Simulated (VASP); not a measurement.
Set up this calculation in VASP 6.6.1, as the native input.

| Property | Result |
| --- | --- |
| Task | single point |
| Functional | PBE |
| Potentials or basis | VASP PAW PBE potentials, release 64 (Ga_d, P) |
| Cutoff | 520 eV |
| k mesh | 8 × 8 × 4 |
| Occupations | gaussian, width 0.026 eV |
| Spin | no spin polarisation |
| Further INCAR settings | ALGO = Normal; EDIFF = 1e-06 |

The structure of GaP lies in POSCAR:

```
GaP
1.0
    3.8417188846      0.0000000000      0.0000000000
   -1.9208594423      3.3270261483      0.0000000000
    0.0000000000      0.0000000000      6.3329327300
Ga P
2 2
Direct
    0.3333333333      0.6666666667      0.0000544900
    0.6666666667      0.3333333333      0.5000544900
    0.3333333333      0.6666666667      0.3739455100
    0.6666666667      0.3333333333      0.8739455100
```

Measurements of this composition are mostly on another form, of space group No. 216.

The input as run:

INCAR

```
SYSTEM = GaP
PREC = Accurate
ENCUT = 520
EDIFF = 1E-6
ISMEAR = 0
SIGMA = 0.026000000000000002
LREAL = .FALSE.
LASPH = .TRUE.
NELM = 60
ALGO = Normal
ISIF = 2
LWAVE = .FALSE.
LCHARG = .FALSE.
GGA = PE
```

KPOINTS

```
regular mesh
0
G
  8 8 4
  0 0 0
```

Potentials or basis: VASP PAW PBE potentials, release 64 (Ga_d, P).

Command:

```console
$ cat potpaw_PBE.64/Ga_d/POTCAR potpaw_PBE.64/P/POTCAR > POTCAR
$ mpirun -np 1 vasp_std > vasp.out
```

Results of the run:

```
Pressure               : 2.4 GPa
Band gap on the k mesh : 1.37 eV, direct
```

It took 71 s on 1 thread of AMD EPYC 7R43 64-Core Processor (Zen 3), on a shared host, peak memory 0.18 GiB.
